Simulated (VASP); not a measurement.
Crystal: CsFeF3.

```
Cs Fe F
1.0
     4.31177    0.00000    0.00000
     0.00000    4.31177    0.00000
     0.00000    0.00000    4.31177
Cs Fe F
1 1 3
Direct
  0.00000 0.00000 0.00000
  0.50000 0.50000 0.50000
  0.50000 0.00000 0.50000
  0.50000 0.50000 0.00000
  0.00000 0.50000 0.50000
```

The cell comes from a database or a generator and needn't be the stable form of this composition.

```yaml
Program: VASP 6.6.1
Task: single point
Functional: PBE
Potentials_or_basis: VASP PAW PBE potentials, release 64 (Cs_sv, Fe, F)
Cutoff: 520 eV
k_mesh: 6 × 6 × 6
Occupations: fermi-dirac, width 0.05 eV
Spin: collinear spin, ferromagnetic start
Starting_moments: "[0.0, 3.0, 0.0, 0.0, 0.0] μB"
```

On this cell: pressure -0.1 GPa; largest force zero by symmetry; net moment 4.00 μB per cell; site moments Cs -0.00; Fe +3.68; F +0.08 μB; band gap on the k mesh none (metal or under the smearing width).

The same run follows on a disturbed copy (atoms moved at random, drawn with an rms of 0.05 Å):

```
Cs Fe F
1.0
     4.31177    0.00000    0.00000
     0.00000    4.31177    0.00000
     0.00000    0.00000    4.31177
Cs Fe F
1 1 3
Direct
  0.99667 0.99819 0.99729
  0.50083 0.50579 0.49815
  0.49889 0.00505 0.50087
  0.50499 0.49379 0.00376
  0.99952 0.50228 0.50955
```

Task: What changes?

Result: The energy (extrapolated to zero smearing) moves by +1.7 meV/atom; pressure -0.1 GPa; largest force 0.137 eV/Å; net moment 4.00 μB per cell; site moments Cs -0.00; Fe +3.68; F +0.08 μB; band gap on the k mesh none (metal or under the smearing width).

Forces in eV/Å, atoms in the order of the input:
```
Cs   0.067  0.036  0.078
Fe  -0.018 -0.098  0.086
F   -0.004 -0.064 -0.018
F   -0.074  0.113 -0.025
F    0.029  0.014 -0.120
```

Caveats: a cell with one magnetic atom can't hold antiferromagnetic order, which such compounds often take; semilocal functionals often make such compounds metallic where correlation or magnetic order opens a gap, which also shifts bond lengths.

Cost: of two timed runs behind this (PBE single point; inputs of 5 atoms), the shorter took 1.7 min of wall time and the longer 14 min, on one MPI rank of Intel Xeon Platinum 8259CL (Skylake/Cascade Lake). Launch command: `mpirun -np 1 vasp_std > vasp.out`. The hosts were shared with other jobs.
